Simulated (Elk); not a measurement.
Input of an Elk 11.2.3 (patched build) run:

elk.in

```
tasks
  0
  21

xctype
  3

rgkmax
  8.0

gmaxvr
  14.0

lmaxapw
  10

lmaxo
  10

nrmtscf
  1.5

nempty
  8

epspot
  1e-06

epsengy
  1e-05

maxscl
  120

stype
  3

swidth
  0.001837466

tforce
  .true.

plot1d
  8 80
  0.0 0.0 0.0
  0.5 0.0 0.0
  0.3333333333 0.3333333333 0.0
  0.0 0.0 0.0
  0.0 0.0 0.5
  0.5 0.0 0.5
  0.3333333333 0.3333333333 0.5
  0.0 0.0 0.5

sppath
  './'

avec
  7.62787950205 0.00000000000 0.00000000000
  -3.81393975103 6.60593742583 0.00000000000
  0.00000000000 0.00000000000 9.68711406006

atoms
  2
  'Te.in'
  2
  0.6666666667 0.3333333333 0.7500000000   0.000 0.000 0.000
  0.3333333333 0.6666666667 0.2500000000   0.000 0.000 0.000
  'Pd.in'
  1
  0.0000000000 0.0000000000 0.0000000000   0.000 0.000 0.000

ngridk
  8 8 5
```

Contents of Te.in:

```
 'Te'                                       : spsymb
 'tellurium'                                : spname
  -52.0000                                  : spzn
   232600.5708                              : spmass
  0.277350E-06    2.3500    40.9670    600    : rminsp, rmt, rmaxsp, nrmt
  17                                        : nstsp
   1   0   1   2.00000  T                   : nsp, lsp, ksp, occsp, spcore
   2   0   1   2.00000  T
   2   1   1   2.00000  T
   2   1   2   4.00000  T
   3   0   1   2.00000  T
   3   1   1   2.00000  T
   3   1   2   4.00000  T
   3   2   2   4.00000  T
   3   2   3   6.00000  T
   4   0   1   2.00000  T
   4   1   1   2.00000  T
   4   1   2   4.00000  T
   4   2   2   4.00000  F
   4   2   3   6.00000  F
   5   0   1   2.00000  F
   5   1   1   2.00000  F
   5   1   2   2.00000  F
   1                                        : apword
    0.1500   0  F                           : apwe0, apwdm, apwve
   0                                        : nlx
   5                                        : nlorb
   0   2                                    : lorbl, lorbord
    0.1500   0  F                           : lorbe0, lorbdm, lorbve
    0.1500   1  F
   1   2                                    : lorbl, lorbord
    0.1500   0  F                           : lorbe0, lorbdm, lorbve
    0.1500   1  F
   2   2                                    : lorbl, lorbord
    0.1500   0  F                           : lorbe0, lorbdm, lorbve
    0.1500   1  F
   2   2                                    : lorbl, lorbord
    0.1500   0  F                           : lorbe0, lorbdm, lorbve
   -1.5022   0  T
   0   2                                    : lorbl, lorbord
    0.1500   0  F                           : lorbe0, lorbdm, lorbve
   -0.5594   0  T
```

Pd.in

```
 'Pd'                                       : spsymb
 'palladium'                                : spname
  -46.0000                                  : spzn
   193991.7927                              : spmass
  0.294884E-06    2.3500    40.2224    500    : rminsp, rmt, rmaxsp, nrmt
  14                                        : nstsp
   1   0   1   2.00000  T                   : nsp, lsp, ksp, occsp, spcore
   2   0   1   2.00000  T
   2   1   1   2.00000  T
   2   1   2   4.00000  T
   3   0   1   2.00000  T
   3   1   1   2.00000  T
   3   1   2   4.00000  T
   3   2   2   4.00000  T
   3   2   3   6.00000  T
   4   0   1   2.00000  F
   4   1   1   2.00000  F
   4   1   2   4.00000  F
   4   2   2   4.00000  F
   4   2   3   6.00000  F
   1                                        : apword
    0.1500   0  F                           : apwe0, apwdm, apwve
   0                                        : nlx
   6                                        : nlorb
   0   2                                    : lorbl, lorbord
    0.1500   0  F                           : lorbe0, lorbdm, lorbve
    0.1500   1  F
   1   2                                    : lorbl, lorbord
    0.1500   0  F                           : lorbe0, lorbdm, lorbve
    0.1500   1  F
   2   2                                    : lorbl, lorbord
    0.1500   0  F                           : lorbe0, lorbdm, lorbve
    0.1500   1  F
   0   2                                    : lorbl, lorbord
    0.1500   0  F                           : lorbe0, lorbdm, lorbve
   -3.1379   0  T
   1   2                                    : lorbl, lorbord
    0.1500   0  F                           : lorbe0, lorbdm, lorbve
   -1.8352   0  T
   2   2                                    : lorbl, lorbord
    0.1500   0  F                           : lorbe0, lorbdm, lorbve
   -0.1522   0  T
```

Potentials or basis: APW+lo.

Launch:

```bash
$ OMP_NUM_THREADS=4 elk
```

(1) Predict the largest force.

(2) Estimate the band gap along the path.

(3) Predict the density of states at the Fermi level.

## Answers

(1) 0.608 eV/Å.

(2) none (metal or under the smearing width).

(3) 1.95 states/eV per cell.

Caveat: spin-orbit coupling is left out, which moves the levels of the heavy elements; the cell's inner coordinates are idealised or old, which leaves forces on the atoms; some core charge leaks from the spheres.

Time and hardware: the LDA band structure behind this (3 atoms in its input) needed 84 s of wall time on 4 threads of Intel Xeon at 2.5 GHz (Skylake/Cascade Lake). The host was shared with other jobs, which can slow a run.
